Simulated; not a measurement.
What does this script print? It uses an electronic-structure code through its Python package.

The script reads `gap.xyz`:
```text
4
Lattice="3.84171888 0.0 0.0 -1.92085944 3.32702615 0.0 0.0 0.0 6.33293273" Properties=species:S:1:pos:R:3 pbc="T T T"
Ga    1.92085946    1.10900871    3.16681145
Ga   -0.00000002    2.21801744    0.00034508
P     1.92085946    1.10900871    5.53463812
P    -0.00000002    2.21801744    2.36817176
```

The script, `md.py`:
```python
"""Short molecular dynamics of GaP."""

import json

import dft as az
from ase import Atoms
from ase.neighborlist import neighbor_list
import numpy as np

system = az.Crystal.from_extxyz("gap.xyz")

# a coarse mesh keeps each step cheap
calculation = system.supercell(2, 1, 1).calculation()
calculation = calculation.kpoints(density=1.0).functional("LDA")
calculation = calculation.occupations("fermi_dirac")
calculation = calculation.md("nvt_nose_hoover", timestep=1.0, steps=10, temperature=1200, initial_velocities="maxwell_boltzmann", seed=892)
done = calculation.run(threads=1, events_out="stream.ndjson")
with open("stream.ndjson") as stream:
    events = [json.loads(line) for line in stream]
steps = [e["data"] for e in events if e["event"] == "md_step"]
report = done.report

print(" step   t (fs)     E_pot (eV)   E_kin (eV)    T (K)")
for s in steps[::1]:
    print(f"{s['step']:5d} {s['time_fs']:8.1f} {s['lagrangian_ev']:14.4f} {s['e_kin_ev']:12.4f} {s['temperature_k']:8.1f}")

temperature = np.array([s["temperature_k"] for s in steps])
print(f"mean temperature of the second half {temperature[len(steps) // 2 :].mean():.1f} K")

symbols = [site.symbol for site in done.lattice.sites]
pairs = np.concatenate([neighbor_list("d", Atoms(symbols, positions=s["positions_ang"], cell=done.lattice.cell_ang, pbc=True), 4.5) for s in steps[len(steps) // 2 :]])
counts, edges = np.histogram(pairs, bins=np.arange(0.5, 4.51, 0.25))
for low, count in zip(edges, counts / (len(symbols) * len(steps[len(steps) // 2 :]))):
    print(f"{low:4.2f}-{low + 0.25:4.2f} A  {count:6.2f} neighbours an atom")

with open("trajectory.xyz", "w") as handle:
    for s in steps[::5]:
        handle.write(f"{len(s['positions_ang'])}\nt = {s['time_fs']} fs\n")
        for site, xyz in zip(done.lattice.sites, s["positions_ang"]):
            handle.write("{} {:.4f} {:.4f} {:.4f}\n".format(site.symbol, *xyz))
```

`python md.py` gives:
```text
DeckWarning: md: disabling space-group detection — thermal motion breaks the input geometry's symmetry, so no spatial operation reduces the k-mesh or symmetrises the density; time reversal is kept, so that k and −k are solved as one point where they differ and the mesh holds both, and exact exchange and, on two spinor components, a DFT+U term hold to it where the run has them: on two components no moment then forms, and a state that bears one, which a typed moment (crystal.atoms[].spin; refused [...]
DeckWarning: basis.ecutwfc = 420 eV, auto-derived from the records' recommended cutoffs: set by Ga (normal level)
 step   t (fs)     E_pot (eV)   E_kin (eV)    T (K)
    0      0.0    -17730.9588       1.0858   1200.0
    1      1.0    -17730.9560       1.0830   1196.9
    2      2.0    -17730.9476       1.0746   1187.7
    3      3.0    -17730.9337       1.0608   1172.4
    4      4.0    -17730.9147       1.0418   1151.4
    5      5.0    -17730.8907       1.0178   1124.9
    6      6.0    -17730.8621       0.9893   1093.4
    7      7.0    -17730.8294       0.9567   1057.3
    8      8.0    -17730.7932       0.9205   1017.4
    9      9.0    -17730.7539       0.8814    974.1
   10     10.0    -17730.7123       0.8400    928.3
mean temperature of the second half 1032.6 K
0.50-0.75 A    0.00 neighbours an atom
0.75-1.00 A    0.00 neighbours an atom
1.00-1.25 A    0.00 neighbours an atom
1.25-1.50 A    0.00 neighbours an atom
1.50-1.75 A    0.00 neighbours an atom
1.75-2.00 A    0.00 neighbours an atom
2.00-2.25 A    0.00 neighbours an atom
2.25-2.50 A    3.96 neighbours an atom
2.50-2.75 A    0.04 neighbours an atom
2.75-3.00 A    0.00 neighbours an atom
3.00-3.25 A    0.00 neighbours an atom
3.25-3.50 A    0.00 neighbours an atom
3.50-3.75 A    0.12 neighbours an atom
3.75-4.00 A   12.21 neighbours an atom
4.00-4.25 A    0.67 neighbours an atom
4.25-4.50 A    3.17 neighbours an atom
```
(Warnings from the package without file and line, shortened.)

File `trajectory.xyz` afterwards:
```text
8
t = 0.0 fs
Ga 1.9209 1.1090 3.1668
Ga -0.0000 2.2180 0.0003
P 1.9209 1.1090 5.5346
P -0.0000 2.2180 2.3682
Ga 5.7626 1.1090 3.1668
Ga 3.8417 2.2180 0.0003
P 5.7626 1.1090 5.5346
P 3.8417 2.2180 2.3682
8
t = 5.0 fs
Ga 1.9280 1.0913 3.1548
Ga 0.0036 2.2050 0.0246
P 1.9395 1.0754 5.4771
P 0.0020 2.2257 2.3467
Ga 5.7429 1.1111 3.1663
Ga 3.8493 2.2279 -0.0122
P 5.7411 1.1383 5.5562
P 3.8455 2.2566 2.4274
8
t = 10.0 fs
Ga 1.9349 1.0746 3.1421
Ga 0.0079 2.1919 0.0470
P 1.9574 1.0421 5.4245
P 0.0043 2.2316 2.3280
Ga 5.7240 1.1146 3.1667
Ga 3.8556 2.2381 -0.0239
P 5.7219 1.1666 5.5762
P 3.8478 2.2921 2.4824
```

What to keep in mind:
- Total energies depend on the potentials; only differences at equal settings carry meaning. A total without «per atom» is that of the cell as typed.
- The k-point mesh is coarse, and energy and stress weren't tested for convergence.
- This cell is a computed structure, which may not be the phase found in nature.
- A small cell, a coarse mesh and a very short run: it shows the set-up and gives no equilibrium averages.
- The whole script took 7.4 s on 1 thread of Arm Neoverse V2, on a shared host, peak memory 0.46 GiB.

(Lines on the test bed's own set-up are left out of the output.)
